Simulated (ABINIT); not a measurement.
A calculation with ABINIT 10.8.3 (patched build) of HfSi2 (native input, structure from a POSCAR):

The input run.abi:

```
pp_dirpath "./"
pseudos "Hf.GGA_PBE-JTH.xml, Si.GGA_PBE-JTH.xml"

structure "poscar:POSCAR"
natom 6
chkprim 0
chksymtnons 0
tolsym 1.0e-6

ecut 19.0
pawecutdg 38.0
pawxcdev 0

kptopt 1
ngkpt 8 8 7
nshiftk 1
shiftk 0.0 0.0 0.0

ixc 11

nband 24
occopt 3
tsmear 0.05 eV

nstep 100
tolvrs 1.0e-9

iomode 3
prtwf 0
prteig 0
prtebands 0
enunit 2
prtden 1
prtvha 1
prtvclmb 1
prtpot 1
```

The input POSCAR:

```
HfSi2
1.0
    1.8360000000     -7.2850000000      0.0000000000
    1.8360000000      7.2850000000      0.0000000000
    0.0000000000      0.0000000000      3.6410000000
Hf Si
2 4
Direct
    0.1060000000      0.8940000000      0.2500000000  Hf
    0.8940000000      0.1060000000      0.7500000000  Hf
    0.7500000000      0.2500000000      0.2500000000  Si
    0.2500000000      0.7500000000      0.7500000000  Si
    0.4410000000      0.5590000000      0.2500000000  Si
    0.5590000000      0.4410000000      0.7500000000  Si
```

Potentials or basis: JTH PAW PBE v2.0.

Command:

```bash
$ abinit run.abi > log 2>&1
```

Write the same calculation in another form: ASE script, Cartesian positions.

As run:

Contents of run.py:

```python
import json, os
import numpy as np
from ase.units import GPa
from ase.calculators.abinit import Abinit, AbinitProfile
from ase.io import read

atoms = read('HfSi2.xyz')

profile = AbinitProfile(command='abinit', pp_paths=[os.path.abspath('pseudos')])
params = dict(
    pps='pawxml', xc='PBE',
    chksymtnons=0,
    tolsym=1e-06,
    ecut=517.0163,
    pawecutdg=1034.0327,
    pawxcdev=0,
    kptopt=1,
    ngkpt=[8, 8, 7],
    nshiftk=1,
    shiftk=[0.0, 0.0, 0.0],
    ixc=11,
    nband=24,
    occopt=3,
    tsmear=0.05,
    nstep=100,
    tolvrs=1e-09,
    prtwf=0,
    prtden=0,
)

atoms.calc = Abinit(profile=profile, directory='run', **params)
energy = atoms.get_potential_energy()
forces = atoms.get_forces()
stress = atoms.get_stress()
print(f'energy {energy:.6f} eV')
print('forces (eV/A)')
print(np.round(forces, 5))
print('stress (GPa, Voigt, tension positive)', np.round(stress / GPa, 4))
json.dump(dict(energy=energy, forces=forces.tolist(), stress=stress.tolist(), cell=atoms.cell.tolist(), frac=atoms.get_scaled_positions(wrap=False).tolist()), open('results.json', 'w'))
```

The input HfSi2.xyz:

```xyz
6
Lattice="1.8360000000 -7.2850000000 0.0000000000 1.8360000000 7.2850000000 0.0000000000 0.0000000000 0.0000000000 3.6410000000" Properties=species:S:1:pos:R:3 pbc="T T T"
Hf     1.8360000000      5.7405800000      0.9102500000
Hf     1.8360000000     -5.7405800000      2.7307500000
Si     1.8360000000     -3.6425000000      0.9102500000
Si     1.8360000000      3.6425000000      2.7307500000
Si     1.8360000000      0.8596300000      0.9102500000
Si     1.8360000000     -0.8596300000      2.7307500000
```

Potentials or basis: JTH PAW PBE v2.0.

The run is started by

```sh
$ python run.py
```

Both were run:

|  | native input, structure from a POSCAR | ASE script, Cartesian positions |
| --- | --- | --- |
| Pressure | 1.4 GPa | 1.4 GPa |
| Largest force | 0.671 eV/Å | 0.671 eV/Å |
| Band gap on the k mesh | none (metal or under the smearing width) | none (metal or under the smearing width) |
| Valence electrons inside the program's atomic spheres | Hf 9.61; Si 1.51, 1.56 | Hf 9.61; Si 1.51, 1.56 |

Keys that steer only the numerical path or the files written may differ.

Two timed runs behind this (PBE single point; inputs of 6 atoms) took 15 min of wall time each, on one thread of Arm Neoverse V1. The hosts were shared, so the times are rough.
